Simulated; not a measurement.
CH3OH on a (100) slab of Ir (Fm-3m (No. 225)), 4 planes, outer planes Ir (top) and Ir (bottom), 1 a cell of 30.0 Å², relaxed and still whole (its atoms last):

```xyz
22
Lattice="5.4739 0.0000 0.0000 0.0000 5.4739 0.0000 0.0000 0.0000 26.4962" Properties=species:S:1:pos:R:3 pbc="T T T"
Ir    1.3685    1.3685    8.0000
Ir    1.3685    4.1055    8.0000
Ir    4.1055    1.3685    8.0000
Ir    4.1055    4.1055    8.0000
Ir    2.7370    2.7370    9.9353
Ir    2.7370    0.0000    9.9353
Ir    0.0000    2.7370    9.9353
Ir    0.0000    0.0000    9.9353
Ir    4.1072    4.1086   11.8817
Ir    4.1112    1.3614   11.8843
Ir    1.3586    4.1139   11.8840
Ir    1.3559    1.3612   11.8838
Ir    0.0241    0.0047   13.7991
Ir    0.0051    2.7371   13.7014
Ir    2.7396    0.0001   13.7071
Ir    2.7438    2.7382   13.7264
C     5.4070    6.4906   16.8903
O     5.1258    5.3367   16.0636
H     4.9251    7.3927   16.4839
H     6.4925    6.6271   16.8742
H     5.0607    6.2876   17.9144
H     4.1495    5.2551   15.9367
```

All numbers below come from DFT PBE, scalar-relativistic, plane waves, PAW. Cutoff 420 eV; k points 4×4×1 on the computed 22-atom cell (Γ-centred); Gaussian smearing, width 0.10 eV; no spin polarisation. A dipole correction removes the field between periodic images along c.

It binds with 0.39 eV a molecule against the clean slab and the free molecule (no zero-point or thermal terms); its shortest contact is O–Ir 2.30 Å. Take first-order desorption with no barrier to adsorption, no reaction on the face and an assumed prefactor of 10^13 s⁻¹.

Question: How long does a molecule stay at 400 K?

Answer: τ = ν⁻¹·exp(E/k_BT) with k_BT = 0.0345 eV: E/k_BT = 11.3, so τ ≈ 8×10^-9 s. At about one hit a site a second (10⁻⁶ mbar) the coverage is near τ × 1 s⁻¹, so a layer needs roughly 1×10^2 mbar.

Question: Where does its peak lie in a desorption experiment heated at 1 K/s?

Answer: The peak obeys E/(k_B·T_p²) = (ν/β)·exp(−E/k_BT_p). Solving gives T_p ≈ 144 K (E/k_BT_p = 31.5). An error of 0.1 eV in E moves it by about 37 K, and larger molecules have larger prefactors, which lowers it.

Question: Is this physisorption or chemisorption?

Answer: The tightest contact, O–Ir 2.30 Å, is 1.11 times the sum of covalent radii, and deformation and lateral interaction add up to +0.04 eV. This is chemisorption.

This functional has no dispersion correction, so weak binding is underestimated.

Spin polarisation was left out, and a magnetic state may lie lower.

Wall times, where recorded: PBE cell relaxation, 2.8 s on 4 threads of Arm Neoverse V1; PBE single point (3 runs, 6 to 22 atoms), 2.3 to 21 s each on 4 threads of Intel Xeon 6975P-C (Granite Rapids); PBE relaxation (4 runs, 6 to 22 atoms), 13 s to 16 min each on 4 threads of Intel Xeon 6975P-C (Granite Rapids). Launch command of the longest: `dft run input.yaml --threads 4 --pin off --max-ram 10240MiB --backend cpu --events-out ev --progress --plain --runs-dir out`. The times give a sense of scale, and aren't a controlled comparison. The hosts were shared, so the times are rough. The program was a development build.
